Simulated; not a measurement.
## Density of states of O

```cif
data_structure
_symmetry_space_group_name_H-M 'P6_3/mmc'
_symmetry_Int_Tables_number 194
_cell_length_a 2.4582
_cell_length_b 2.4582
_cell_length_c 7.8073
_cell_angle_alpha 90.000
_cell_angle_beta 90.000
_cell_angle_gamma 120.000
_cell_volume 40.86
loop_
_atom_site_label
_atom_site_type_symbol
_atom_site_symmetry_multiplicity
_atom_site_Wyckoff_symbol
_atom_site_fract_x
_atom_site_fract_y
_atom_site_fract_z
_atom_site_occupancy
O1 O 4 f 0.33333 0.66667 0.32810 1
```

The runs use the primitive cell with vectors (2.458, 0.000, 0.000), (-1.229, 2.129, 0.000), (0.000, 0.000, 7.807) Å, to which the k mesh refers.

It takes space group P6_3/mmc (No. 194, hexagonal). The conventional cell has a = 2.458 Å, b = 2.458 Å, c = 7.807 Å, α = 90.00°, β = 90.00°, γ = 120.00°. Around O (site symmetry 3m) lie 1 O at 1.22 Å.

Structure from Materials Project entry mp-1066100 (possibly hypothetical), not relaxed further.

Solid oxygen carries moments on its molecules; these runs leave spin out.

Theory: DFT, r2SCAN, all-electron LAPW, scalar-relativistic.

Settings: a Γ-centred 19×19×6 k mesh, Fermi–Dirac smearing of 0.05 eV, basis error target 1 meV/atom, no spin polarisation.

States per eV and cell, averaged over 0.4 eV, from -9.8 to 1.6 eV, with energies (bin centres) from the Fermi level; empty bins are left out. 

```
E (eV)  total
  -9.7   1.86
  -9.3   4.21
  -8.9   2.50
  -8.5   1.10
  -8.1   0.67
  -7.7   2.92
  -7.3   5.41
  -6.9   2.10
  -6.5   2.22
  -6.1   3.26
  -5.7   2.20
  -5.3   1.54
  -2.5   0.27
  -2.1   1.90
  -1.7   2.82
  -1.3   1.35
  -0.9   1.15
  -0.5   1.33
  -0.1   1.60
   0.3   2.16
   0.7   3.70
   1.1   2.70
   1.5   1.02
```

Timing: the run behind this (4 atoms in its input) took 2.5 min of wall time on one thread (processor not recorded). The program was a development build.
